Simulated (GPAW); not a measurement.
The system is AlN.

```
Al N
1.0
     3.11300    0.00000    0.00000
    -1.55650    2.69594    0.00000
     0.00000    0.00000    4.98100
Al N
2 2
Cartesian
  1.5565 0.8986 2.4905
  0.0000 1.7973 0.0000
  1.5565 0.8986 4.3833
  0.0000 1.7973 1.8928
```

```yaml
Program: GPAW 26.7.0
Task: relaxation of cell and atoms
Functional: TASK
Potentials_or_basis: GPAW PAW data sets (gpaw-data 1.2.1)
Cutoff: 800 eV
Basis: pw
k_mesh: 7 × 7 × 4
Occupations: fermi-dirac, width 0.05 eV
Spin: no spin polarisation
```

At the start: pressure 9.9 GPa; volume 10.45 Å³/atom.

Where does the relaxation end?

Over 5 steps the energy falls by 16.0 meV/atom and the volume is 10.94 Å³/atom (+4.7 %); space group P6_3mc (No. 186, to 0.05 Å).

The path:
| step | energy change (eV) | largest force (eV/Å) | pressure (GPa) | volume (Å³) |
| --- | --- | --- | --- | --- |
| 1 | 0.0000 | 0.1670 | 9.87 | 41.80 |
| 2 | -0.0183 | 0.0900 | 8.24 | 42.09 |
| 3 | -0.0615 | 0.1194 | 1.10 | 43.50 |
| 4 | -0.0633 | 0.0901 | 0.32 | 43.67 |
| 5 | -0.0642 | 0.0277 | -0.12 | 43.77 |

Final structure:
```cif
data_structure
_symmetry_space_group_name_H-M 'P 1'
_symmetry_Int_Tables_number 1
_cell_length_a 3.1614
_cell_length_b 3.1614
_cell_length_c 5.0566
_cell_angle_alpha 90.000
_cell_angle_beta 90.000
_cell_angle_gamma 120.000
_cell_volume 43.77
loop_
_atom_site_label
_atom_site_type_symbol
_atom_site_fract_x
_atom_site_fract_y
_atom_site_fract_z
_atom_site_occupancy
Al1 Al 0.66667 0.33333 0.49873 1
Al2 Al 0.33333 0.66667 0.99872 1
N1 N 0.66667 0.33333 0.88128 1
N2 N 0.33333 0.66667 0.38126 1
```

Caveat: the real-space grid changes only in steps as the cell moves; the PAW data sets were made with another functional, which shifts forces and pressure a little.

Timing: the TASK cell relaxation behind this (4 atoms in its input) needed 9.2 min of wall time on one thread of Arm Neoverse V1. The host was shared with other jobs.
